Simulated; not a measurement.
In3GaN4: field gradients at two levels of theory

Cell: a Materials Project structure (computed, not necessarily an observed phase).

Space group P6_3mc (No. 186); a = 6.9715, c = 5.6681 Å, γ = 120.00°.

| site | Wyckoff | site symmetry | x | y | z |
| --- | --- | --- | --- | --- | --- |
| In | 6c | .m. | 0.1696 | 0.8304 | 0.4991 |
| Ga | 2b | 3m. | 0.6667 | 0.3333 | 0.4994 |
| N9 | 6c | .m. | 0.1770 | 0.8230 | 0.8858 |
| N12 | 2b | 3m. | 0.6667 | 0.3333 | 0.8461 |

One atom of each set is listed.

First run. Computed with an electronic-structure code: DFT, PBE, plane waves and PAW, scalar-relativistic, 420 eV cutoff, Γ-centred 6×6×6 k-points, Fermi–Dirac smearing 0.05 eV.

```tsv
site	V_zz (10²¹ V/m²)	η
In	3.69	0.14
Ga	-0.73	0.00
N9	0.77	0.43
N12	0.90	0.00
```

Second run. The same atoms and settings, except that the functional is r2SCAN and the cutoff is 500 eV.

Q: Given the first result, estimate the second.

A: 

```csv
site,V_zz,η,change of V_zz
In,3.72,0.13,+0.03
Ga,-0.73,0.00,0.00
N9,0.83,0.47,+0.06
N12,0.94,0.00,+0.04
```

The largest change of V_zz is on N9, from 0.77 to 0.83. In per cent, |V_zz| changes by +1 on In (all sites that start above 2). The first run finds no gap above 0.1 eV, the second does.

Without spin–orbit coupling (the program notes it for In) the gradients can shift by some per cent, and by up to a factor of two, as the program warns.
For the first run: With no gap above 0.1 eV, as in a metal, the gradients can converge slowly in k. Semilocal functionals make gaps too small and can close them, so the real compound need not be a metal.
For the second run: At this cell the principal stresses reach 5 GPa in size with r2SCAN, which can matter for small gradients. With a gap of 0.3 eV under a smearing of 0.05 eV the band edges are partly filled, so small gradients can hang on the smearing and the k-mesh.

Of two timed runs behind this (inputs of 16 atoms), the shorter needed 1.8 min of wall time and the longer 2.9 min, on one thread of Arm Neoverse V1. Launch command: `dft run input.yaml --threads 1 --pin off --max-ram 2560MiB --backend cpu --events-out ev --progress --plain --runs-dir out`. The hosts were shared with other jobs. The program was a development build.
